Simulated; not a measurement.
TaF3, DFT, LDA, all-electron PAW with datasets made for the crystal, scalar-relativistic, run on 1 thread of Arm Neoverse V2 on a shared host.

The geometry is COD entry 2311073, unchecked; take it as a test cell. The listed cell was then made from it by scaling, straining or moving an atom.

Command: `dft run input.yaml --threads 1 --pin off --max-ram 4096MiB --backend cpu --events-out ev --progress --plain --runs-dir out`

```yaml
crystal:
  lattice:
    - [3.9270365145, 0.0, 0.0]
    - [0.0, 3.9270365145, 0.0]
    - [0.0, 0.0, 3.9270365145]
  atoms:
    - { symbol: Ta, position: [0.0, 0.0, 0.0] }
    - { symbol: F, position: [0.5, 0.0, 0.0] }
    - { symbol: F, position: [0.0, 0.5, 0.0] }
    - { symbol: F, position: [0.0, 0.0, 0.5] }
kpoints:
  mp_grid: { grid: [7, 7, 7] }
scf:
  occupations: { method: fermi_dirac, width: 0.03 }
hamiltonian:
  xc: lda
  pseudopotentials: { kind: all_electron, datasets: crystal }
output:
  forces: true
  stress: true
  eigenvalues: true
  efg: { contact_densities: true }
```

How large is the problem that the program sets up?

20 irreducible k-points, 1743 plane waves at Γ, 30 bands.

Estimate the wall time and the peak memory.

13 s of wall time for 10 SCF iterations, with a peak of 0.61 GiB. Times on shared machines scatter by tens of per cent.

And the same cell and mesh by PAW with the default files, asked for forces, stress, eigenvalues, efg, write_density, write_potential, elf, on the same hardware?

3.5 s, peak memory 0.36 GiB.
